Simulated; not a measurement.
An input:

```yaml
crystal:
  lattice:
    - [3.647399542, 0.0, 0.0]
    - [-1.823699771, 3.1587406611, 0.0]
    - [0.0, 0.0, 5.7306]
  atoms:
    - { symbol: "Y", position: [0.3333333333, 0.6666666667, 0.25], spin: 1.0 }
    - { symbol: "Y", position: [0.6666666667, 0.3333333333, 0.75], spin: 1.0 }
hamiltonian:
  xc: revpbe
  pseudopotentials:
    kind: paw
    paw:
      "Y": "pseudopotentials/Y.paw"
basis:
  ecutwfc: 420
  fft_grid_basis: typed
kpoints:
  mp_grid: { grid: [10, 10, 6], shift: [0, 0, 0] }
magnetization:
  spin_polarized: true
scf:
  occupations: { method: fermi_dirac, width: 0.05 }
relax:
  max_steps: 60
  f_tol: 0.01
  cell: {}
```

and its output:

```
Engine: dft, x86_64-unknown-linux-gnu
Pseudopotentials: kind: paw
Pseudopotential: Y, paw, valence charge 11, recommended cutoff 420 eV (normal) 
Functional definition: revPBE
  parameter kappa = 1.245
  parameter beta = 0.06672455060314922
  exchange = pbe_x(kappa = kappa, mu = beta*pi^2/3)
  correlation = pbe_c(beta = beta)
Crystal: 2 atoms, lattice volume = 66.023 Å³
Basis set: ecut = 420 eV, 1267 PW (Γ), exchange–correlation on 50×50×80 points (8 copies of the dense FFT grid, shifted against one another)
Bands: 16, of which v1, the nominal top of the filled ones, is band 11 counted from 1 (10 counted from 0)
Symmetry: 24 space group operations
Space group: P63/mmc (ITA 194), of the structure as read, at distance tolerance 4.0e-5 Å
Magnetic group: BNS 194.263 (UNI 1493), of the structure as read, at distance tolerance 4.0e-5 Å
k-points: 56 of 600
Non-local potential: Y, projectors of the file, l = 0: 3, l = 1: 2, l = 2: 2, l = 3: 1
PAW form: soft (Blöchl's): semilocal exchange-correlation on the pseudo side does not see the compensation charge
PAW frozen core: Y, regenerated for the run's functional, and the local potential with it (the file was generated under x = pbe(κ = 0.804, μ = 0.2195149727645171), c = pbe(β = 0.06672455060314922))
PAW one-centre angular grid: Y, 590 points (default); XC on 64 Gauss nodes
Initial density: superposition of atomic densities (chi_scale 0.1, normalization cell)
Starting moments: Σ|m| = 2 μB on 2 of 2 sites
Initial wavefunctions: pseudopotential atomic-orbital guess
Functional: x = revpbe(κ = 1.245, μ = 0.2195149727645171), c = pbe(β = 0.06672455060314922)
iter 1 solved again at ethr=8.41e-4 eV; its pass at ethr=3.10e-3 eV (dr2=1.85e-1 eV) is discarded
SCF iter   1: F=—  HF=-7706.779133 eV  |F-HF|=—  |Δ(HF+E_count)|=         —  Δρ=1.58e-2 (↑1.58e-2 ↓7.87e-3)  dr2=1.82e-1  dr2_m=6.66e-2  M=1.316 μB ∫|m|=1.316 μB  β_m=0.30  ethr=8.41e-4  ⟨swp⟩=1.0  Hψ=10306  notcnv=0
Mixer restart at iter 1: flushing history
spin=Collinear: Kerker preconditioning applied to the charge; magnetization (m = ρ↑ − ρ↓) channel mixes plain (no charge-response kernel on spin).
SCF iter   2: F=—  HF=-7707.035325 eV  |F-HF|=—  |Δ(HF+E_count)|=         —  Δρ=1.34e-2 (↑1.34e-2 ↓7.60e-3)  dr2=1.23e-1  dr2_m=5.34e-2  M=0.995 μB ∫|m|=0.995 μB  β_m=0.30  ethr=8.26e-4  ⟨swp⟩=1.3  Hψ=1849  notcnv=0
Mixer restart at iter 2: flushing history
...
eigensolver tolerance schedule: the retry pair's looser diagonalisation over-reported the residual by 9388.73 of it (diagonalisation noise at 1.13 of the residual, at the tolerance the schedule requests for it); recorded, not acted on — ethr = c·dr2/N_el stays at c = 1.0e-1
SCF iter   2: F=—  HF=-7707.034886 eV  |F-HF|=—  |Δ(HF+E_count)|=   2.04e-7  Δρ=2.40e-6 (↑2.40e-6 ↓2.40e-6)  dr2=4.97e-10  dr2_m=9.44e-12  M=0.000 μB ∫|m|=0.000 μB  β_m=0.62  ethr=1.87e-11  ⟨swp⟩=2.2  Hψ=3112  notcnv=0
SCF iter   3: F=—  HF=-7707.034886 eV  |F-HF|=—  |Δ(HF+E_count)|=   7.83e-8  Δρ=2.57e-7 (↑2.57e-7 ↓2.56e-7)  dr2=1.50e-11  dr2_m=6.30e-12  M=0.000 μB ∫|m|=0.000 μB  β_m=0.63  ethr=2.26e-12  ⟨swp⟩=2.5  Hψ=2592  notcnv=0
SCF iter   4: F=-7707.034886 eV  HF=-7707.034886 eV  |F-HF|=1.27e-11  |Δ(HF+E_count)|=  7.69e-10  Δρ=8.93e-8 (↑8.23e-8 ↓8.93e-8)  dr2=1.38e-12  dr2_m=4.09e-12  M=0.000 μB ∫|m|=0.000 μB  ethr=1.00e-12  ⟨swp⟩=4.0  Hψ=6851  notcnv=0
the starting moments were not kept: the SCF closed with an absolute magnetisation of 3.8e-5 μB, where they sum to 2 μB in size (2 sites). That is at most 0.1 of that sum.
SCF 4 converged in 4 iterations: F = -7707.034886 eV  dr2 = 1.38e-12
relax step   4: F+E_penalty+E_count = -7707.03488620 eV  Δ(F+E_penalty+E_count) = -3.543e-5 eV  max|allowed force component| = 4.626e-18 eV/Å  Δτ_max = 0.0000 Å  P = -0.010 GPa  Ω = 67.500 Å³  stress off target by 3.13e-2 GPa  SCF on the basis re-selected at this cell (its energy is not comparable with the rows above)  (4 SCF iters)
basis re-selected at this cell: Δ(F+E_penalty+E_count) = -3.543e-5 eV, ΔP = -0.000 GPa vs the last step (what re-selecting the basis moved, of the pressure what is left beyond the Pulay correction that the steps carried, after the strain that the cell walked since its last selection, with what the two solves' SCF thresholds leave and, on support functions, any second-order correction that the steps lacked; it is no measure of the basis error at this ecutwfc). This SCF's stress stands 3.13e-2 GPa from its target on what of the cell is left free (relax.cell.stress_tol is 5.00e-2 GPa) and its largest allowed force component is 4.63e-18 eV/Å (relax.f_tol is 1.00e-2 eV/Å): within both
SCF converged after 4 iterations
Magnetization: 0.0000 μB (11.0000 up, 11.0000 down)
Absolute magnetization: 0.0000 μB (∫|ρ↑−ρ↓|, with the PAW one-centre terms)
Spin contamination: 0.0000 ħ² per cell (⟨S²⟩ above its minimum at these occupations)
Per-site moments (μB) at R_I (Å): [(1.0598724091467767e-5, 1.4719875182985718), (1.0598724091345993e-5, 1.4719875182985718)]
Free energy (F): -7707.034886 eV
Harris-Foulkes:  -7707.034886 eV  (|F-HF|=1.27e-11)
Internal energy: -7707.005202 eV  (E = F + TS)
E sigma→0 (E₀):  -7707.020044 eV
Entropy (-TS):   -0.029685 eV (-14.842 meV/atom)
Fermi energy:    9.093417 eV
--- Per-component energies (eV) ---
  E_band       = -250.394307
  E_kinetic    = 607.951507
  E_local      = -1247.512535  (includes V_loc(G=0)·N_el)
  E_nonlocal   = 98.840355
  E_hartree    = 396.034391
  E_xc         = -346.030796
  E_vxc        = -396.450121  (∫ρ·V_xc dr)
  E_paw        = -5659.583445  (= ΣΔE_a)
  E_vpaw       = -105.292319  (= ΣTr[D̂ρ^β])
  E_aug_tail   = 0.000007  (compensation charges beyond the density's cutoff)
  E_ewald      = -1556.601249
  E_core_change = -0.103437  (= ΣΔE_core)
  E_smearing   = -0.029685  (= −TS)
  E_closure    = -0.000000  (closes the sum)
  Σ components = -7707.034886   (vs F -7707.034886, Δ=0.00e0)
--- Forces (eV/Å), atoms counted from 1 ---
  atom   1  Y      0.00000000    -0.00000000     0.00000000
  atom   2  Y     -0.00000000     0.00000000     0.00000000
  max |Σ_I F_I| component: 9.25e-18 eV/Å
--- Stress (GPa, compression-positive) ---
        0.001094      -0.000000       0.000000
        0.000000       0.001094       0.000000
        0.000000       0.000000      -0.031307
  P = ⅓ Tr σ = -0.0097 GPa (-0.097 kbar)
--- Relaxed structure (3 steps of the walk, 3 accepted, 1 SCFs on fresh bases) ---
  F+E_penalty+E_count = -7707.03488620 eV   max|allowed force component| = 4.626e-18 eV/Å   (the final SCF, on the basis selected at the relaxed cell)
  cell:  # Å, volume = 67.4996 Å³
    - [3.6894649260258685, 0.0, 0.0]
    - [-1.8447324630129343, 3.1951703523100767, 0.0]
    - [0.0, 0.0, 5.725900574097104]
  atoms:
    - { symbol: Y, position: [0.33333333333333337, 0.6666666666666667, 0.25] }
    - { symbol: Y, position: [0.6666666666666667, 0.33333333333333337, 0.7500000000000001] }
```

Timing: the revPBE relaxation behind this (2 atoms in its input) took 30 s of wall time on 2 threads (processor not recorded). The program was a development build.
